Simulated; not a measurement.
# Calculated quadrupolar parameters for NaAlBr₄

The cell is a computed structure from the Materials Project (it need not be an observed phase), taken as it stands.

Space group Pnma (No. 62); a = 13.8099, b = 7.5219, c = 7.5243 Å.

```csv
site,Wyckoff,site symmetry,x,y,z
Na,4c,.m.,0.1542,0.2500,0.4522
Al,4c,.m.,0.3994,0.2500,0.2005
Br9,4c,.m.,0.4465,0.2500,0.9061
Br13,8d,1,0.3020,0.4942,0.2609
Br21,4c,.m.,0.0355,0.2500,0.1256
```

One atom of each set is listed.

Computed with an electronic-structure code: DFT, r2SCAN, plane waves and PAW, scalar-relativistic, 500 eV cutoff, Γ-centred 2×4×4 k-points, Fermi–Dirac smearing 0.02 eV.

V_zz is the principal component of the electric field gradient with the largest magnitude, η = (V_xx − V_yy)/V_zz and C_Q = eQV_zz/h. ν_Q = 3|C_Q|/[2I(2I − 1)].

23Na: I = 3/2, Q = 104.0 mb; Al-27: I = 5/2, Q = 146.6 mb; ⁸¹Br: I = 3/2, Q = 257.9 mb. Nuclear quadrupole moments: year-2017 set (Pyykkö).

```tsv
site	atoms	first shell	C_Q (MHz)	η	ν_Q (MHz)
Na	4	6 Br at 2.95–3.10 Å	-0.907	0.95	0.453
Al	4	4 Br at 2.29–2.32 Å	2.15	0.96	0.322
Br9	4	1 Al at 2.31 Å; also 1 Na at 3.06 Å	157	0.10	78.6
Br13	8	1 Al at 2.32 Å; also 2 Na at 3.08–3.10 Å	158	0.48	78.8
Br21	4	1 Al at 2.29 Å; also 1 Na at 2.95 Å	171	0.29	85.4
```

At Br9, Br13 and Br21 V_zz points along its bond to Al (within 2°) in each case.

With these PAW files V_zz is typically within 2 to 3 % of all-electron values, but misses above 10 % occur on Al. Where η is near 1 the sign of V_zz means little.

Hardware: 1 thread of AMD EPYC 7R13 Processor (Zen 3) (x86_64; 16 cores open to the job, memory cap 2.5 GiB, no GPU), a shared host with a load of 0.2 a core. Wall time 3.3 min, CPU time 3.3 min, peak memory 2.5 GiB.
